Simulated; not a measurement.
The following input was run with an electronic-structure code.

```yaml
crystal:
  lattice:
    - [-3.33188496, 3.33188496, 2.97601638]
    - [3.33188496, -3.33188496, 2.97601638]
    - [3.33188496, 3.33188496, -2.97601638]
  atoms:
    - { symbol: Rh, position: [0.25, 0.25, 0.0] }
    - { symbol: Rh, position: [0.75, 0.75, 0.0] }
    - { symbol: Pb, position: [0.6501874118, 0.1501874118, 0.8003748236] }
    - { symbol: Pb, position: [0.1501874118, 0.3498125882, 0.5] }
    - { symbol: Pb, position: [0.3498125882, 0.8498125882, 0.1996251764] }
    - { symbol: Pb, position: [0.8498125882, 0.6501874118, 0.5] }
basis:
  ecutwfc: 420
kpoints:
  mp_grid: { grid: [8, 8, 8] }
hamiltonian:
  xc: pbe
scf:
  occupations: { method: gaussian, width: 0.1 }
output:
  forces: true
  stress: true
  eigenvalues: true
```

It can be run as
```bash
dft run input.yaml --threads 1 --pin off --backend cpu --events-out ev --progress --plain --runs-dir out  # memory cap (--max-ram) not shown
```

Theory: DFT PBE, scalar-relativistic, plane waves, PAW.

Abridged output:

```
Pseudopotentials: kind: paw
Pseudopotential: Rh, paw, valence charge 17, recommended cutoff 420 eV (normal)
Pseudopotential: Pb, paw, valence charge 14, recommended cutoff 420 eV (normal)
Functional definition: PBE
Crystal: 6 atoms, lattice volume = 132.152 Å³
Basis set: ecut = 420 eV, 2545 PW (Γ), exchange–correlation on 80×80×80 points (8 copies of the dense FFT grid, shifted against one another)
Bands: 54, of which v1, the nominal top of the filled ones, is band 45 counted from 1 (44 counted from 0)
Symmetry: 16 space group operations
Space group: I4/mcm (ITA 140), of the structure as read, at distance tolerance 5.1e-5 Å
k-points: 59 of 512
Initial density: superposition of atomic densities (neutral atoms: chi_scale 0, normalization atom), corrected by the library's trained network
Initial wavefunctions: pseudopotential atomic-orbital guess
Functional: x = pbe(κ = 0.804, μ = 0.21951497), c = pbe(β = 0.06672455)
SCF iter   1: F=—  HF=-60431.282521 eV  |F-HF|=—  |Δ(HF+E_count)|=         —  Δρ=3.81e-3  dr2=9.86e-3  ethr=1.77e-3  ⟨swp⟩=8.6  Hψ=15052  notcnv=0  defer=21
SCF iter   2: F=—  HF=-60431.282991 eV  |F-HF|=—  |Δ(HF+E_count)|=   4.70e-4  Δρ=1.97e-3  dr2=4.63e-3  ethr=1.10e-5  ⟨swp⟩=2.3  Hψ=5382  notcnv=0  defer=23
SCF iter   3: F=—  HF=-60431.282417 eV  |F-HF|=—  |Δ(HF+E_count)|=   5.74e-4  Δρ=3.41e-4  dr2=3.70e-4  ethr=5.14e-6  ⟨swp⟩=2.0  Hψ=4026  notcnv=0  defer=23
SCF iter   4: F=—  HF=-60431.282341 eV  |F-HF|=—  |Δ(HF+E_count)|=   7.58e-5  Δρ=9.72e-5  dr2=2.42e-5  ethr=4.12e-7  ⟨swp⟩=2.2  Hψ=4157  notcnv=0  defer=23
SCF iter   5: F=—  HF=-60431.282336 eV  |F-HF|=—  |Δ(HF+E_count)|=   4.84e-6  Δρ=3.16e-5  dr2=1.51e-6  ethr=2.68e-8  ⟨swp⟩=2.2  Hψ=4332  notcnv=0  defer=23
SCF iter   6: F=—  HF=-60431.282337 eV  |F-HF|=—  |Δ(HF+E_count)|=   1.57e-7  Δρ=8.27e-6  dr2=1.05e-7  ethr=1.68e-9  ⟨swp⟩=2.1  Hψ=4203  notcnv=0  defer=23
SCF iter   7: F=-60431.282337 eV  HF=-60431.282337 eV  |F-HF|=1.50e-9  |Δ(HF+E_count)|=   2.74e-9  Δρ=2.24e-6  dr2=6.05e-9  ethr=1.11e-10  ⟨swp⟩=10.1  Hψ=14601  notcnv=0
SCF 1 converged in 7 iterations: F = -60431.282337 eV  dr2 = 6.05e-9
SCF converged after 7 iterations
Free energy (F): -60431.282337 eV
Harris-Foulkes:  -60431.282337 eV  (|F-HF|=1.50e-9)
Internal energy: -60431.260461 eV  (E = F + TS)
E sigma→0 (E₀):  -60431.271399 eV
Entropy (-TS):   -0.021875 eV (-3.646 meV/atom)
Fermi energy:    14.873814 eV
--- Per-component energies (eV) ---
  E_band       = -324.196777
  E_kinetic    = 2317.621896
  E_local      = -7885.940267  (includes V_loc(G=0)·N_el)
  E_nonlocal   = 2117.458687
  E_hartree    = 3060.071962
  E_xc         = -1325.890609
  E_vxc        = -1086.774307  (∫ρ·V_xc dr)
  E_paw        = -48811.925901  (= ΣΔE_a)
  E_vpaw       = -1906.706804  (= ΣTr[D̂ρ^β])
  E_aug_tail   = 0.002007  (compensation charges beyond the density's cutoff)
  E_ewald      = -9902.658237
  E_smearing   = -0.021875  (= −TS)
--- Forces (eV/Å), atoms counted from 1 ---
  atom   1  Rh     0.00000000     0.00000000     0.00000000
  atom   2  Rh     0.00000000     0.00000000     0.00000000
  atom   3  Pb     1.22526698     1.22526698     0.00000000
  atom   4  Pb    -1.22526698     1.22526698     0.00000000
  atom   5  Pb    -1.22526698    -1.22526698     0.00000000
  atom   6  Pb     1.22526698    -1.22526698     0.00000000
--- Stress (GPa, compression-positive) ---
        4.692934       0.000000       0.000000
        0.000000       4.692934       0.000000
        0.000000       0.000000       0.401802
  P = ⅓ Tr σ = 3.2626 GPa (32.626 kbar)
--- Band table (eV; the first three rows and the last of 59) ---
  k-point 0: bands = ["-62.9243", "-62.9144", "-30.9150", "-30.8693", "-30.8693", "-30.8561", "-30.8561", "-30.7769", "-2.4582", "-2.4308", "-2.2682", "-2.2138", "-2.2138", "-2.1372", "-2.0888", "-2.0055", "-1.9848", "-1.9814", "-1.9814", "-1.9743", "-1.9743", "-1.9062", "-1.8810", "-1.8711", "-1.8711", "-1.7955", "-1.7670", "-1.7670", "2.7756", "6.9652", "7.9135", "7.9135", "11.1033", "11.5987", "11.8300", "11.8727", "11.8727", "12.3327", "13.3072", "13.3620", "13.4935", "13.4935", "13.7706", "13.9595", "14.0983", "14.0983", "15.1403", "15.1403", "15.5520", "15.6468", "18.7141", "20.7587", "20.9022", "20.9531"]
  k-point 1: bands = ["-62.9243", "-62.9144", "-30.9150", "-30.8694", "-30.8693", "-30.8561", "-30.8561", "-30.7769", "-2.4673", "-2.4372", "-2.2753", "-2.2059", "-2.2049", "-2.1301", "-2.0789", "-2.0424", "-1.9898", "-1.9857", "-1.9825", "-1.9768", "-1.9277", "-1.9267", "-1.8794", "-1.8766", "-1.8630", "-1.8116", "-1.7603", "-1.7468", "2.8832", "6.8510", "7.6774", "7.9435", "11.0967", "11.4067", "11.7537", "11.7995", "12.0580", "12.5603", "12.7716", "13.3230", "13.3466", "13.5403", "13.7752", "14.0026", "14.0116", "14.6977", "14.9847", "15.7150", "15.9931", "16.0561", "18.8508", "19.5121", "19.5651", "20.9698"]
  k-point 2: bands = ["-62.9243", "-62.9144", "-30.9151", "-30.8697", "-30.8693", "-30.8561", "-30.8561", "-30.7770", "-2.4882", "-2.4427", "-2.2918", "-2.2017", "-2.1923", "-2.1105", "-2.0723", "-2.0622", "-2.0001", "-1.9907", "-1.9858", "-1.9810", "-1.9493", "-1.8934", "-1.8761", "-1.8662", "-1.8592", "-1.8306", "-1.7417", "-1.7273", "3.1984", "6.5750", "7.0080", "8.0189", "11.0259", "11.6243", "11.7081", "11.9952", "12.1430", "12.1507", "12.5366", "13.1077", "13.1966", "13.5448", "13.9044", "13.9722", "14.0120", "14.8728", "15.5153", "16.4441", "16.9614", "17.1409", "18.6237", "18.7843", "19.3369", "21.0084"]
  k-point 58: bands = ["-62.9243", "-62.9144", "-30.9154", "-30.8699", "-30.8699", "-30.8560", "-30.8560", "-30.7770", "-2.5010", "-2.5002", "-2.3291", "-2.2133", "-2.1607", "-2.1607", "-2.0545", "-2.0545", "-2.0060", "-1.9932", "-1.9932", "-1.9660", "-1.9296", "-1.9260", "-1.8635", "-1.8398", "-1.8074", "-1.8074", "-1.7202", "-1.7202", "5.1328", "6.1201", "6.2985", "6.2985", "9.6170", "9.8714", "11.4314", "11.4314", "12.3864", "12.4551", "12.9174", "13.3735", "13.6363", "13.8312", "13.8312", "14.2197", "15.3596", "16.0594", "17.4571", "17.4571", "17.7582", "17.7582", "18.7861", "20.6229", "20.8924", "20.8924"]
```

Self-consistency was reached.

Spin–orbit coupling is left out, which can shift energies with elements as heavy as these.

The PBE single point behind this (6 atoms in its input) took 45 s of wall time on one thread (processor not recorded). The program was a development build.
